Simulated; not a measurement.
Electric field gradients in CaAl2O4

The cell is a Materials Project structure (computed, not necessarily an observed phase).

Space group P6_3 (No. 173); a = 8.8360, c = 8.2026 Å, γ = 120.00°.

| site | Wyckoff | site symmetry | x | y | z |
| --- | --- | --- | --- | --- | --- |
| Ca1 | 2a | 3.. | 0.0000 | 0.0000 | 0.7263 |
| Ca3 | 2b | 3.. | 0.6667 | 0.3333 | 0.2369 |
| Ca4 | 2b | 3.. | 0.6667 | 0.3333 | 0.8042 |
| Al7 | 6c | 1 | 0.3431 | 0.3150 | 0.5442 |
| Al8 | 6c | 1 | 0.9791 | 0.6609 | 0.9368 |
| O19 | 6c | 1 | 0.5828 | 0.7922 | 0.9100 |
| O20 | 6c | 1 | 0.4476 | 0.5457 | 0.5192 |
| O21 | 6c | 1 | 0.2641 | 0.8790 | 0.2413 |
| O23 | 6c | 1 | 0.8866 | 0.1123 | 0.0354 |

One atom of each set is listed.

Method: Kohn–Sham DFT, r2SCAN, plane waves and PAW, scalar-relativistic, 500 eV cutoff, Γ-centred 3×3×3 k-points, Fermi–Dirac smearing 0.02 eV.

V_zz is the principal component of the electric field gradient with the largest magnitude, η = (V_xx − V_yy)/V_zz and C_Q = eQV_zz/h.

⁴³Ca: I = 7/2, Q = -40.80 mb; ²⁷Al: I = 5/2, Q = 146.6 mb; ¹⁷O: I = 5/2, Q = -25.58 mb. Quadrupole moments are those of Pyykkö's year-2017 table.

```tsv
site	atoms	first shell	V_zz (10²¹ V/m²)	η	C_Q (MHz)
Ca1	2	3 O at 2.33 Å; also 6 O at 3.02–3.07 Å	-2.00	0.00	1.97
Ca3	2	6 O at 2.38–2.54 Å	-2.18	0.00	2.15
Ca4	2	6 O at 2.30–2.52 Å	4.50	0.00	-4.44
Al7	6	4 O at 1.77–1.78 Å	-0.53	0.22	-1.90
Al8	6	4 O at 1.77–1.79 Å	0.91	0.36	3.23
O19	6	2 Al at 1.77–1.78 Å, angle 115°; also 1 Ca at 2.38 Å	-2.89	0.98	1.79
O20	6	2 Al at 1.78–1.79 Å, angle 126°; also 2 Ca at 2.52–2.54 Å	2.58	0.90	-1.59
O21	6	2 Al at 1.77–1.78 Å, angle 131°; also 1 Ca at 2.30 Å	2.55	0.21	-1.58
O23	6	2 Al at 1.77–1.78 Å, angle 121°; also 1 Ca at 2.33 Å	3.01	0.44	-1.86
```

An axis of threefold or higher order runs through Ca1, Ca3 and Ca4, so V_zz lies along it and η is zero. At O21 and O23 V_zz runs parallel to the line that joins its two neighbours (within 6°) in each case.

The largest force is 0.3 eV/Å, so the atoms aren't at the calculated equilibrium and relaxing them would move these values. With these PAW files V_zz is typically within 2 to 3 % of all-electron values, but misses above 10 % occur on Al. Where η is near 1 the sign of V_zz means little.

Time and hardware: the run behind this (42 atoms in its input) needed 2.6 min (wall time) on one thread of Intel Xeon Platinum 8259CL (Skylake/Cascade Lake). Command: `dft run input.yaml --threads 1 --pin off --max-ram 2560MiB --backend cpu --events-out ev --progress --plain --runs-dir out`. The host was shared with other jobs. The program was a development build.
